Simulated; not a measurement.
## HfO2 with boron replacing Hf: Gradients around a point defect

Defect: boron replacing Hf, cell charge -1, 24 atoms; a supercell of HfO2 (fluorite type, Fm-3m) built from an entry of the Crystallography Open Database (COD), with all atoms left at the host's positions.

```cif
data_Hf7BO16
_symmetry_space_group_name_H-M 'Fm-3m'
_symmetry_Int_Tables_number 225
_cell_length_a 10.2300
_cell_length_b 10.2300
_cell_length_c 10.2300
_cell_angle_alpha 90.000
_cell_angle_beta 90.000
_cell_angle_gamma 90.000
loop_
_atom_site_label
_atom_site_type_symbol
_atom_site_symmetry_multiplicity
_atom_site_Wyckoff_symbol
_atom_site_fract_x
_atom_site_fract_y
_atom_site_fract_z
B B 4 a 0.0000 0.0000 0.0000
Hf2 Hf 24 d 0.2500 0.2500 0.0000
Hf8 Hf 4 b 0.5000 0.5000 0.5000
O9 O 32 f 0.1250 0.1250 0.1250
O12 O 32 f 0.6250 0.3750 0.3750
```

One atom of each set is listed; the run and its k-mesh use a cell of 24 atoms with edges of 7.23, 7.23, 7.23 Å.

Method: Kohn–Sham DFT, PBE, plane waves and PAW, scalar-relativistic, 420 eV cutoff, Γ-centred 3×3×3 k-points, Fermi–Dirac smearing 0.01 eV, cell charge -1.

Conventions: |V_zz| ≥ |V_yy| ≥ |V_xx|, η = (V_xx − V_yy)/V_zz, C_Q = eQV_zz/h.

Moments used: Q(11B) = 40.59 mb; Q(17O) = -25.58 mb; Q(177Hf) = 3365 mb.

Problem. What gradients do the nuclei at and around the defect feel?

Solution. The run is not spin-polarised.

```
site  atoms alike  distance (Å)  to the next image (Å)  V_zz (10²¹ V/m²)     η  C_Q (MHz)
   B            1          0.00                   7.23              0.00     –          0
  O9            8          2.21                   5.57              4.25  0.00      -2.63
 Hf2            6          3.62                   3.62             -5.98  0.61       -486
 O12            8          4.24                   4.24              0.72  0.00     -0.448
 Hf8            1          5.12                   5.12              0.00     –          0
```

In the pure host every site is cubic and has no gradient, so all of these come from the defect and its images.

The impurity has 8 O at 2.21 Å, 12 Hf at 3.62 Å.

The defect repeats with the cell of 24 atoms, so it feels its images. Hf2, O12 and Hf8 lie about as near to a second image as to the first, so V_zz and η there (zeros too) aren't those beside a lone defect. At the host's positions B stands 2.21 Å from its nearest O, well beyond a usual B–O bond, so it would move far on relaxing. This high-symmetry form of HfO2 is unstable when cold, to shifts of the oxygen columns, towards the tetragonal form. The symmetry of the cell holds that distortion back, wholly or in part, and it would change the field gradients, the more the larger the distortion. A uniform background compensates the cell's charge. Without spin–orbit coupling the gradients at and beside Hf can be off by some per cent, at some sites by more. With a gap of 0.5 eV on this mesh, small gradients can still move by 0.1 × 10²¹ V/m² or more as the k-mesh gets denser. The cell keeps the host's lattice, and with the defect in it the PBE pressure is -9 GPa (in a charged cell this depends on the convention for the mean potential). The neighbours have not yet relaxed around the defect (largest force 0.34 eV/Å), and relaxing can change the values around it severalfold.

The run took 17 s of wall time (17 s of CPU time) and 0.77 GiB at its peak, on 1 thread of Intel Xeon 6975P-C (Granite Rapids) (x86_64; 4 cores open to the job, memory cap 3.0 GiB, no GPU), a shared host with a load of 0.8 a core.
